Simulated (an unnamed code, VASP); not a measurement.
## One calculation of TiS, two programs

```xyz
2
Lattice="3.3906 0.0000 0.0000 -1.6953 2.9364 0.0000 0.0000 0.0000 3.2894" Properties=species:S:1:pos:R:3 pbc="T T T"
Ti    1.6953    0.9788    0.0000
S     0.0000    0.0000    1.6447
```

Alike in both runs: functional PBE; k mesh 15 × 15 × 14; occupations gaussian, width 0.1 eV; no spin polarisation.

The unnamed code relaxed the structure, and its values are those at the end. VASP's run is a single point on that final structure, the one shown.

|  | VASP | unnamed code |
| --- | --- | --- |
| version | VASP 6.6.1 | unnamed code |
| potentials or method | VASP PAW PBE potentials, release 64 (Ti_sv, S) | scalar-relativistic, plane waves, PAW |
| plane-wave cutoff (eV) | 520 | 420 |
| valence electrons in the cell | 18 | 18 |

|  | VASP | unnamed code | unnamed code less VASP |
| --- | --- | --- | --- |
| gap on the k mesh at the Fermi level (eV) | none | none | - |
| pressure (GPa) | -10.7 | -10.7 | -0.03 |

A gap of «none» marks a metal or a gap that the smearing closes. The functional is the same, so the differences come from potentials, cutoffs and numerics.

Run times:

|  | unnamed code | VASP |
| --- | --- | --- |
| wall time | 45 s | not given |
| run on | 1 thread | 1 core |
| processor | not recorded | Intel Xeon 6975P-C (Granite Rapids) |
| launch command | `dft run input.yaml --threads 1 --pin off --max-ram 2560MiB --backend cpu --events-out ev --progress --plain --runs-dir out` | `mpirun -np 1 vasp_std > vasp.out` |

Each time is that of a single run on a host shared with other jobs, which can slow it. The unnamed code's time covers its whole relaxation, of 4 steps. The unnamed code was a development build.
